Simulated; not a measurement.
Bi2Se3 (Paraguanajuatite):

```
Bi Se
1.0
     2.07150    1.19598    9.54533
    -2.07150    1.19598    9.54533
     0.00000   -2.39196    9.54533
Bi Se
2 3
Direct
  0.59920 0.59920 0.59920
  0.40080 0.40080 0.40080
  0.78830 0.78830 0.78830
  0.21170 0.21170 0.21170
  0.00000 0.00000 0.00000
```

| Quantity | Value |
| --- | --- |
| Program | unnamed code |
| Task | relaxation of cell and atoms |
| Functional | revPBE |
| Potentials or basis | built-in PAW |
| Cutoff | 420 eV (not typed: the program's choice for these potentials) |
| k mesh | 8 × 8 × 8 |
| Occupations | fermi-dirac, width 0.05 eV |
| Spin | no spin polarisation |

At the start: volume 28.38 Å³/atom.

Q: How do energy, volume and symmetry change on relaxing?

A: It ends after 14 steps and the volume is 37.69 Å³/atom (+32.8 %); space group R-3m (No. 166, to 0.05 Å).

Step by step:
| step | energy change (eV) | largest force (eV/Å) | volume (Å³) |
| --- | --- | --- | --- |
| 1 | 0.0000 | 0.1606 | 141.89 |
| 2 | -0.0948 | 0.4610 | 160.33 |
| 3 | -0.1721 | 0.0225 | 159.57 |
| 4 | -0.1994 | 0.0843 | 161.07 |
| 5 | -0.2192 | 0.0632 | 166.39 |
| 6 | -0.2228 | 0.1020 | 171.45 |
| 7 | -0.2243 | 0.0036 | 170.89 |
| 8 | -0.2368 | 0.0048 | 170.89 |
| 9 | -0.2441 | 0.0198 | 174.97 |
| 10 | -0.2512 | 0.0024 | 181.79 |
| 11 | -0.2524 | 0.0031 | 184.49 |
| 12 | -0.2528 | 0.0051 | 188.85 |
| 13 | -0.2528 | 0.0025 | 188.44 |
| 14 | -0.2552 | 0.0029 | 188.44 |

Final structure:
```yaml
crystal:
  lattice:
    - [2.11050, 1.21850, 12.21245]
    - [-2.11050, 1.21850, 12.21245]
    - [0.00000, -2.43700, 12.21245]
  atoms:
    - { symbol: Bi, position: [0.61305, 0.61305, 0.61305] }
    - { symbol: Bi, position: [0.38695, 0.38695, 0.38695] }
    - { symbol: Se, position: [0.76286, 0.76286, 0.76286] }
    - { symbol: Se, position: [0.23714, 0.23714, 0.23714] }
    - { symbol: Se, position: [0.00000, 0.00000, 0.00000] }
```

Caveat: the volume moved by over 15 %; the plane-wave basis is chosen anew once the cell has moved, so the energies of steps on either side of that aren't comparable; the volume moved by +33 % from the deposited cell, more than functionals usually miss; the PAW data sets come from PBE, with cores solved anew for the run's functional, which leaves a small shift of forces and pressure.

The revPBE cell relaxation behind this (5 atoms in its input) took 3.3 min on 2 threads of Arm Neoverse V1, with a peak memory of 0.72 GiB. Launch command: `dft run input.yaml --threads 2 --pin off --max-ram 5120MiB --backend cpu --events-out ev --progress --plain --runs-dir out`. The host was shared, so the time is rough. The program was a development build.
